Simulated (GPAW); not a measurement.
Runs of GPAW 26.7.0 on WC (Qusongite). The structure is hexagonal, space group P-6m2 (No. 187). Conventional cell: a = 2.907 Å, b = 2.907 Å, c = 2.837 Å, α = 90.00°, β = 90.00°, γ = 120.00°. Around W (site symmetry -6m2) lie 6 C at 2.20 Å. C (site symmetry -6m2) has 6 W at 2.20 Å as nearest neighbours. 

```tsv
task	level	potentials or basis	cell	smearing	band path	band points	optimizer	fmax	max steps	gap on the mesh (eV)	pressure (GPa)	relaxed volume (Å³/atom)
band structure	LDA	the program's PAW data sets (release 1.2.1) made for this functional, pw	as given	fermi-dirac 0.05 eV	GMKGALHA,LM,KH	100	-	-	-	-	-11.6	-
relaxation of cell and atoms	PBEsol+D4	PAW data sets generated in the run's folder for this functional, pw	relaxed	fermi-dirac 0.05 eV	-	-	LBFGS	0.02 eV/Å	60	none	0.0	10.18
relaxation of cell and atoms	RPBE+D3(BJ)	the program's PAW data sets (release 1.2.1) made for this functional, pw	relaxed to 20 GPa	fermi-dirac 0.05 eV	-	-	FIRE	0.02 eV/Å	60	none	19.8	-
relaxation of cell and atoms	BLYP	PAW data sets generated in the run's folder for this functional, pw	relaxed	fermi-dirac 0.05 eV	-	-	FIRE	0.02 eV/Å	100	none	0.0	(a)
band structure	BLYP	PAW data sets generated in the run's folder for this functional, pw	as given	fermi-dirac 0.05 eV	GMKGALHA,LM,KH	60	-	-	-	-	16.0	-
band structure	PBE	GPAW PAW data sets (gpaw-data 1.2.1), pw	as given	fermi-dirac 0.05 eV	GMKGALHA,LM,KH	100	-	-	-	-	5.4	-
single point	PBE	GPAW PAW data sets (gpaw-data 1.2.1), pw	as given	gaussian 0.025 eV	-	-	-	-	-	none	5.4	-
single point	PBE	GPAW PAW data sets (gpaw-data 1.2.1), pw	as given	gaussian 0.029 eV	-	-	-	-	-	none	5.4	-
```

Alike in all rows: no spin polarisation; k mesh 10 × 10 × 9; cutoff (eV) 800.

Estimate the missing entries.

(a) 10.82.

Caveats: spin-orbit coupling is left out, which moves the levels of the heavy elements (some runs); the real-space grid changes only in steps as the cell moves (some runs); pairwise dispersion overbinds metals, which lowers pressure and volume (some runs); so large a pressure means that the cell lies far from this level's equilibrium, or that cutoff or potentials fall short (some runs).

A k mesh can miss the band edges, and the runs leave out spin-orbit coupling on W.

A gap of «none» marks a metal or a gap under the smearing width.

Wall time of the runs with 2 atoms in the input: PBE single point (2 runs), 18 to 22 s each; BLYP band structure, 31 s; LDA band structure, 32 s; PBE band structure, 32 s; PBEsol+D4 cell relaxation, 1.9 min; RPBE+D3(BJ) cell relaxation, 3.2 min; BLYP cell relaxation, 3.9 min. They ran on one thread of Arm Neoverse V1 or Arm Neoverse V2. Each time covers all that its run computed. The hosts were shared with other jobs, which can slow a run.
